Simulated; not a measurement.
**What a change of settings does: V₂H**

First run: DFT, PBEsol, PAW with the program's default frozen-core files, scalar-relativistic.

Command: `dft run input.yaml --threads 1 --pin off --max-ram 3072MiB --backend cpu --events-out ev --progress --plain --runs-dir out` It took 5.3 s on 1 thread of Intel(R) Xeon(R) 6975P-C (Granite Rapids), with other jobs on the host, peak memory 0.44 GiB.

```yaml
crystal:
  lattice:
    - [2.2134513256, -1.46954831, 0.0]
    - [2.2134513256, 1.46954831, 0.0]
    - [-0.5645115666, 0.0, 4.3928436016]
  atoms:
    - { symbol: V, position: [0.2857869074, 0.2857869074, 0.7162062212] }
    - { symbol: V, position: [0.73038971, 0.73038971, 0.26772998] }
    - { symbol: H, position: [-0.0161766174, -0.0161766174, 0.0160637988] }
kpoints:
  mp_grid: { grid: [11, 11, 6] }
scf:
  occupations: { method: fermi_dirac, width: 0.05 }
hamiltonian:
  xc: pbesol
  pseudopotentials: { kind: paw }
output:
  forces: true
  stress: true
  eigenvalues: true
  populations: true
```

The cell is Materials Project entry mp-642644, used as a structure alone.

This run: one bond, the shortest of the undistorted cell, set to 2.001 Å.

It converges in 7 SCF iterations at a pressure of -2.62 GPa, largest force 1.683 eV/Å, cutoff 420 eV.

The input is then changed:

```diff
 scf:
-  occupations: { method: fermi_dirac, width: 0.05 }
+  occupations: { method: tetrahedron }
 hamiltonian:
```

**Question.** What does the second run give?

**Answer.** It converges in 8 SCF iterations, largest force 1.686 eV/Å, cutoff 420 eV, free energy +3.0 meV/atom against the first run's.
